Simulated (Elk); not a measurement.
Compton profiles of RbCl (Pm-3m)

```
Rb Cl
1.0
     3.74000    0.00000    0.00000
     0.00000    3.74000    0.00000
     0.00000    0.00000    3.74000
Rb Cl
1 1
Direct
  0.00000 0.00000 0.00000
  0.50000 0.50000 0.50000
```

Unless marked otherwise, the numbers come from LDA, all-electron APW+lo in Elk 11.2.3 with local patches, scalar-relativistic. k mesh 8×8×8, Fermi-Dirac smearing of 0.027 eV, RKmax 7.5. Cell and positions are as listed in the database, not relaxed.

The momentum density of the 16 electrons in bands (cores left out) is summed up to 8 bohr⁻¹ and integrated over planes: J(p) = ∬ ρ(p) d²p⊥, in electrons a cell per bohr⁻¹, impulse approximation, no correlation correction.

Problem. What are the directional profiles (Cartesian directions)?

Solution. 

```tsv
p (bohr⁻¹)	J[100]	J[110]	J[111]
0.00	8.199	8.189	8.215
0.25	7.914	7.895	7.954
0.50	6.756	6.811	6.673
0.75	5.034	4.987	4.953
1.00	2.955	2.982	3.189
1.25	1.562	1.599	1.528
1.50	0.893	0.874	0.817
1.75	0.529	0.504	0.511
2.00	0.305	0.316	0.340
2.25	0.216	0.222	0.219
2.50	0.179	0.177	0.174
2.75	0.155	0.154	0.155
3.00	0.136	0.138	0.141
3.25	0.123	0.123	0.121
3.50	0.111	0.109	0.105
3.75	0.094	0.094	0.095
4.00	0.079	0.081	0.086
```

Problem. How many electrons have |p| along the first direction under 4 bohr⁻¹, and how large is the anisotropy?

Solution. Twice the area under J[100] is 15.55 (the cutoff trims the planes, and the coarse grid in p adds an error of a per cent or so) of 16; the rest lies at higher momentum, in the tails that orthogonality to the cores and any tightly bound shells give, or beyond the cutoff. Against J[100], the largest difference is J[111] − J[100] near p = 1.00, 0.234, or 2.9 % of J(0).

Caveats: this read-out of Elk was held against a second program or published values on a few crystals only.

Cost: the Elk run behind this (2 atoms in its input, one SCF iteration) took 1.9 min (wall time) on one thread of Arm Neoverse N1. Command: `OMP_NUM_THREADS=1 elk`. The host was shared, so the time is rough.
